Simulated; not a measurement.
The following input was run with an electronic-structure code.

```yaml
crystal:
  lattice:
    - [3.1415477961, 0.0, 0.0]
    - [0.0, 3.1415477961, 0.0]
    - [0.0, 0.0, 4.4528146381]
  atoms:
    - { symbol: Ta, position: [0.0, 0.0, 0.0] }
    - { symbol: Ta, position: [0.5, 0.5, 0.5] }
    - { symbol: C, position: [0.0, 0.0, 0.5] }
    - { symbol: "N", position: [0.5, 0.5, 0.0] }
basis:
  ecutwfc: 420
kpoints:
  mp_grid: { grid: [14, 14, 10] }
  band_path:
    path:
      - [[0.0, 0.0, 0.0], [0.0, 0.5, 0.0], [0.5, 0.5, 0.0], [0.0, 0.0, 0.0], [0.0, 0.0, 0.5], [0.0, 0.5, 0.5], [0.5, 0.5, 0.5], [0.0, 0.0, 0.5]]
      - [[0.0, 0.5, 0.0], [0.0, 0.5, 0.5]]
      - [[0.5, 0.5, 0.0], [0.5, 0.5, 0.5]]
    npoints: 14
hamiltonian:
  xc: pbe
scf:
  occupations: { method: gaussian, width: 0.1 }
  n_extra_bands: 10
output:
  forces: true
  stress: true
  eigenvalues: true
  populations: true
  dos: { projected: true, de: 0.02, nscf_kmesh: { grid: [21, 21, 15] } }
  bader: true
```

Command:
```bash
dft run input.yaml --threads 1 --pin off --max-ram 2560MiB --backend cpu --events-out ev --progress --plain --runs-dir out
```

Method: DFT PBE, scalar-relativistic, plane waves, PAW.

Part of what the program printed, abridged (final results; tables in files aren't shown):

```
SCF 1 converged in 6 iterations: F = -20502.380788 eV  dr2 = 2.99e-9
SCF converged after 6 iterations
Free energy (F): -20502.380788 eV
Harris-Foulkes:  -20502.380788 eV  (|F-HF|=2.21e-9)
Internal energy: -20502.371975 eV  (E = F + TS)
E sigma→0 (E₀):  -20502.376382 eV
Entropy (-TS):   -0.008813 eV (-2.203 meV/atom)
Fermi energy:    20.569508 eV
--- Per-component energies (eV) ---
  E_band       = -119.112449
  E_kinetic    = 956.508226
  E_local      = -1157.425227  (includes V_loc(G=0)·N_el)
  E_nonlocal   = 100.552830
  E_hartree    = 390.785021
  E_xc         = -547.897448
  E_vxc        = -547.949829  (∫ρ·V_xc dr)
  E_paw        = -17019.996797  (= ΣΔE_a)
  E_vpaw       = -252.368161  (= ΣTr[D̂ρ^β])
  E_aug_tail   = 0.000358  (compensation charges beyond the density's cutoff)
  E_ewald      = -3224.898939
  E_smearing   = -0.008813  (= −TS)
--- Forces (eV/Å), atoms counted from 1 ---
  atom   1  Ta     0.00000000     0.00000000     0.00000000
  atom   2  Ta     0.00000000     0.00000000     0.00000000
  atom   3  C      0.00000000     0.00000000     0.00000000
  atom   4  N      0.00000000     0.00000000     0.00000000
--- Stress (GPa, compression-positive) ---
       -0.038247       0.000000       0.000000
        0.000000      -0.038247       0.000000
        0.000000       0.000000       0.022171
  P = ⅓ Tr σ = -0.0181 GPa (-0.181 kbar)
--- Band table (eV; the first three rows and the last of 216) ---
  k-point 0: bands = ["-48.6838", "-48.4436", "-15.5070", "-15.1775", "-15.1775", "-14.8582", "-14.7827", "-14.7827", "2.6407", "6.6727", "14.6926", "15.6366", "16.5139", "16.5139", "18.6024", "18.8569", "18.8777", "18.8777", "19.3336", "19.3336", "20.8996", "20.9275", "22.8865", "23.3054", "24.3013", "24.3013", "27.1921", "28.0261"]
  k-point 1: bands = ["-48.6834", "-48.4440", "-15.4933", "-15.1737", "-15.1737", "-14.8765", "-14.7867", "-14.7867", "2.7014", "6.7234", "14.4873", "15.6928", "16.4531", "16.4531", "17.8117", "18.6120", "18.6120", "18.7381", "19.7373", "19.7373", "20.9673", "21.6006", "22.8285", "23.5156", "24.3015", "24.3015", "27.6076", "27.8899"]
  k-point 2: bands = ["-48.6824", "-48.4451", "-15.4532", "-15.1634", "-15.1634", "-14.9285", "-14.7974", "-14.7974", "2.8669", "6.8595", "13.9974", "15.8597", "16.3079", "16.3079", "16.5254", "18.3049", "18.3049", "18.4144", "20.4276", "20.4276", "21.0842", "22.3893", "22.6644", "24.2597", "24.2597", "24.3250", "27.5625", "28.7911"]
  k-point 215: bands = ["-48.6472", "-48.4157", "-15.4598", "-15.4598", "-15.1574", "-15.1574", "-15.1531", "-15.1035", "3.9885", "8.5123", "13.5567", "14.1442", "14.1442", "14.9932", "15.2798", "15.2798", "20.6793", "20.6793", "21.8454", "21.8454", "24.1597", "24.4983", "24.5788", "25.2140", "25.2516", "26.8192", "30.3006", "32.3828"]
--- Löwdin populations: 4 sites ---
  site symbol q [e]
     0     Ta     12.1473
     1     Ta     12.1711
     2      C      4.8314
     3      N      5.7176
  spilling = 0.003786 (of n_electrons = 35.000000)
--- Bader charges: 4 sites ---
  site symbol charge [e]  shift [e]
     0     Ta      1.9003     0.0023
     1     Ta      1.8959     0.0029
     2      C     -1.9773     0.0035
     3      N     -1.8188     0.0017
  estimated error of the sums over rays = 6.9e-4 e
```

Self-consistency was reached.

The run took 100 s on 1 thread of Intel(R) Xeon(R) Platinum 8259CL CPU @ 2.50GHz (Skylake/Cascade Lake), with other jobs on the host, peak memory 0.72 GiB.

Spin–orbit coupling is left out, which can shift energies with elements as heavy as these. Spin polarisation was left out, and a magnetic state may lie lower.